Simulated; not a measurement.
Relativistic treatment of HfOs

```yaml
crystal:
  lattice:
    - [3.24347, 0.00000, 0.00000]
    - [0.00000, 3.24347, 0.00000]
    - [0.00000, 0.00000, 3.24347]
  atoms:
    - { symbol: Hf, position: [0.00000, 0.00000, 0.00000] }
    - { symbol: Os, position: [0.50000, 0.50000, 0.50000] }
```

Atoms are numbered in the order listed.

The conventional cell has a = 3.243 Å, b = 3.243 Å, c = 3.243 Å, α = 90.00°, β = 90.00°, γ = 90.00°. Hf (atom 1) is surrounded by 8 Os at 2.81 Å. Os (atom 2) has 8 Hf at 2.81 Å as nearest neighbours.

The cell is the one relaxed in the Materials Project (mp-11452), not relaxed further here; entries there can be hypothetical.

One fixed cell is solved with PBE by all-electron LAPW under different relativistic treatments. Pressure is positive in compression.

Settings: a Γ-centred 10×10×10 k mesh, Fermi–Dirac smearing of 0.08 eV, basis error target 0.25 meV/atom, no spin polarisation.

| setting | P (GPa) |
| --- | --- |
| scalar-relativistic | 3.37 |
| non-relativistic | ? |
| with spin–orbit coupling | 3.46 |
| scalar-relativistic, point nuclei | 3.35 |
| scalar-relativistic, inner shells corrected to Dirac | 3.45 |

Task: What belongs in the row "non-relativistic", column "P (GPa)"?

Result: 19.65.

Cost: 5 timed runs behind this (inputs of 2 atoms) needed 45 s to 8.9 min of wall time each (median 46 s), on one thread (processor not recorded). The program was a development build.
